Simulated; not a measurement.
**BaHI: the band gap up the ladder of functionals**

One table from this session's results is given with a row withheld; the runs are named, their logs left out.

Program: an electronic-structure code. PAW datasets, plane waves. The values are computed, spin-unpolarised, and not measurements.

## The system as given

The cell was relaxed beforehand with r2SCAN.

The symmetry is P4/nmm (No. 129, tetragonal); conventional cell a = 4.740 Å, c = 7.824 Å, 29.29 Å³ an atom. Ba has 4 H at 2.73 Å and 6 I at 3.60–4.00 Å; H has 4 Ba at 2.73 Å and 4 I at 3.56 Å; I has 4 H at 3.56 Å and 6 Ba at 3.60–4.00 Å.

Structure file:

```xyz
6
Lattice="4.7398 0.0000 0.0000 0.0000 4.7398 0.0000 0.0000 0.0000 7.8238" Properties=species:S:1:pos:R:3 pbc="T T T"
Ba    0.0000    2.3699    1.3466
Ba    2.3699    0.0000    6.4772
H     0.0000    0.0000    0.0000
H     2.3699    2.3699    0.0000
I     0.0000    2.3699    5.1665
I     2.3699    0.0000    2.6573
```

Set-up of the first run:

Contents of input.yaml:

```yaml
crystal:
  lattice:
    - [4.7397915205, 0.0, 0.0]
    - [0.0, 4.7397915205, 0.0]
    - [0.0, 0.0, 7.8237989311]
  atoms:
    - { symbol: Ba, position: [0.0, 0.5, 0.1721190935] }
    - { symbol: Ba, position: [0.5, 0.0, 0.8278809065] }
    - { symbol: H, position: [0.0, 0.0, 0.0] }
    - { symbol: H, position: [0.5, 0.5, 0.0] }
    - { symbol: I, position: [0.0, 0.5, 0.6603600105] }
    - { symbol: I, position: [0.5, 0.0, 0.3396399895] }
kpoints:
  mp_grid: { grid: [6, 6, 4] }
  band_path:
    path:
      - [[0.0, 0.0, 0.0], [8.972163416295e-52, 0.5, -1.083720596473e-34], [0.5, 0.5, 5.097719669518e-34], [0.0, 0.0, 0.0], [-1.686063196411e-50, 1.297317357808e-51, 0.5], [-1.686063196411e-50, 0.5, 0.5], [0.5, 0.5, 0.5], [-1.686063196411e-50, 1.297317357808e-51, 0.5]]
      - [[8.972163416295e-52, 0.5, -1.083720596473e-34], [-1.686063196411e-50, 0.5, 0.5]]
      - [[0.5, 0.5, 5.097719669518e-34], [0.5, 0.5, 0.5]]
    npoints: 10
hamiltonian:
  xc: pbe
scf:
  occupations: { method: fermi_dirac, width: 0.02 }
  n_extra_bands: 5
output:
  forces: true
  stress: true
  eigenvalues: true
  write_density: true
  write_potential: true
  elf: true
  volumetric_format: npy
```

Started as:

```console
> dft run input.yaml --threads 2 --pin off --max-ram 20275MiB --backend cpu --events-out ev --progress --plain --runs-dir out
```

Steps of the session up to this table: Band structure with PBE; r2SCAN; Single point with HSE06; PBE+SOC; PBE0; LDA; Single point with DDH-PBE0; r2SCANh at the same geometry.

One table of the session follows, with a row left open; its other results are not shown here.

```
   level  gap (eV)
     PBE         ?
  r2SCAN      3.19
   HSE06      3.66
 PBE+SOC      2.66
    PBE0      4.36
     LDA      2.57
DDH-PBE0      4.18
 r2SCANh      3.75
```

Q: Estimate the row for PBE from the others.

**Answer.** gap (eV): 2.77. In the column «gap (eV)» it lies between PBE+SOC (2.66) and r2SCAN (3.19).

Meshes: PBE 6×6×4, r2SCAN 6×6×4, HSE06 4×4×2, PBE+SOC 6×6×4, PBE0 4×4×2, LDA 6×6×4, DDH-PBE0 4×4×2, r2SCANh 4×4×2

What this shows: LDA gives the least gap, 2.57 eV, and PBE0 the largest, 4.36 eV. Against HSE06, PBE is short by 0.89 eV, at 76 % of it, and r2SCAN 87 %. PBE0 lies 0.69 eV above HSE06, which differs from it by screening the long-range exchange.

To keep in mind: Warnings in the runs' records: stress scf threshold loose, stress exchange threshold loose.

Timing: 8 timed runs behind this (inputs of 6 atoms) needed 4.8 to 38 s of wall time each (median 18 s), on 2 threads of AMD EPYC 7R13 (Zen 3), plus one NVIDIA H100 GPU for 5 of the runs. For example: LDA single point, 4.8 s on 2 threads; PBE band structure, 9.2 s on 2 threads; r2SCAN single point, 9.2 s on 2 threads; PBE0 single point, 26 s on one NVIDIA H100 GPU, with 2 threads; HSE06 single point, 31 s on one NVIDIA H100 GPU, with 2 threads; r2SCANh single point, 35 s on one NVIDIA H100 GPU, with 2 threads. This isn't a like-for-like benchmark. The hosts were shared with other jobs. The program was a development build.
